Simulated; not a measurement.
How the vibrations of Al2Cu change with volume

The calculation used DFT LDA, scalar-relativistic, plane waves, PAW. Cutoff 420 eV, 14×14×14 k-points (Γ-centred), Fermi-Dirac smearing of 0.15 eV. No spin polarisation. Phonons by linear response, acoustic sum rule imposed.

The cell, relaxed at this level:
```
Al Cu
1.0
    -2.00509    2.00509    2.83563
     2.00509   -2.00509    2.83563
     2.00509    2.00509   -2.83563
Al Cu
2 1
Direct
  0.75000 0.25000 0.50000
  0.25000 0.75000 0.50000
  0.50000 0.50000 0.00000
```

In a metal, frequencies depend on the k mesh and the smearing, soft modes most.

Cells at 0.98 and 1.02 times the equilibrium volume were relaxed in shape and atoms as far as symmetry leaves them free; γ = −d ln ν / d ln V, modes matched by rank.

Question: Give the optical frequencies at Γ (cm⁻¹) at the three volumes and the mode Grüneisen parameters.

Answer:
```tsv
0.98 V	V	1.02 V	γ	degeneracy
280	270	261	1.82	3
305	293	282	1.91	3
```

Question: What pressures hold the two strained cells, and what bulk modulus follows?

Answer: 2.34 GPa at 0.98 V and -2.10 GPa at 1.02 V, so B = −dP/d ln V ≈ 111 GPa.

Cost: 6 runs of about 3.9 core-minutes in all, on Arm Neoverse V1 (shared hosts).